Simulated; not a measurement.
**Li2O with nitrogen replacing O: a ladder of calculations**

Cell of run 1: a supercell of Li2O (antifluorite type, Fm-3m) built from a refined structure from the COD, with all atoms left at the host's positions.

Space group Fm-3m (No. 225); a = 9.2200 Å.

| site | Wyckoff | site symmetry | x | y | z |
| --- | --- | --- | --- | --- | --- |
| Li1 | 32f | .3m | 0.1250 | 0.1250 | 0.1250 |
| Li4 | 32f | .3m | 0.6250 | 0.3750 | 0.3750 |
| N | 4a | m-3m | 0.0000 | 0.0000 | 0.0000 |
| O18 | 24d | m.mm | 0.2500 | 0.2500 | 0.0000 |
| O24 | 4b | m-3m | 0.5000 | 0.5000 | 0.5000 |

One atom of each set is listed; the run and its k-mesh use a cell of 24 atoms with edges of 6.52, 6.52, 6.52 Å.

Relaxed positions (PBE, cell held):

Li1 (0.1223, 0.1223, 0.1223)
Li4 (0.6264, 0.3736, 0.3736)
N (0.0000, 0.0000, 0.0000)
O18 (0.2500, 0.2500, 0.0000)
O24 (0.5000, 0.5000, 0.5000)

All runs are DFT with the program (plane waves and PAW, scalar-relativistic unless spin–orbit coupling is named, Γ-centred meshes, Fermi–Dirac smearing where given) in this cell, at cell charge -1.

Run 1: PBE, atoms at the host's positions; 420 eV, 4×4×4 k-points, smearing 0.01 eV.
Run 2: PBE, atoms relaxed; 420 eV, 4×4×4 k-points, smearing 0.01 eV.
Run 3: r2SCAN, at the relaxed atoms; 500 eV, 4×4×4 k-points, smearing 0.01 eV.

```csv
run,Li1 V_zz (η),O18 V_zz (η)
1,-0.18 (0.00),-1.53 (0.11)
```

The results of the other runs, out of order. V_zz in 10²¹ V/m²; 2 of the 5 sets of like atoms are followed.

```json
{"result": "A", "Li1 V_zz (η)": "-0.22 (0.00)", "O18 V_zz (η)": "-1.05 (0.28)"}
{"result": "B", "Li1 V_zz (η)": "-0.21 (0.00)", "O18 V_zz (η)": "-0.97 (0.28)"}
```

(1) Which result belongs to which run?

Results:

(1) A is run 3, B is run 2. Taken one at a time, the positions of the atoms (as given or relaxed) move the tensors on these sites by up to 0.56 (largest principal value of the change, on O18), the functional (r2SCAN with its higher cutoff) by 0.08 (O18). The defect's own atom has next to no gradient in any run.

The defect repeats with the cell of 24 atoms, so it feels its images: sites between two images don't show the values beside a lone defect, and zeros or small values of η there can come from the images' arrangement. A uniform background compensates the cell's charge. With these PAW files V_zz is typically within 2 to 3 % of all-electron values, but misses above 10 % occur on Li. The relaxation keeps the site symmetry m-3m of the start, so the impurity can't leave its site; a start off the site could end lower. In run 1 the atoms aren't at the calculated equilibrium (largest force 0.48 eV/Å).

Time and hardware: 3 timed runs behind this (inputs of 24 atoms) took 11 to 21 s of wall time each, on one thread of Arm Neoverse V2. Launch command: `dft run input.yaml --threads 1 --pin off --max-ram 2560MiB --backend cpu --events-out ev --progress --plain --runs-dir out`. The machines were shared, so the times are rough. The program was a development build.
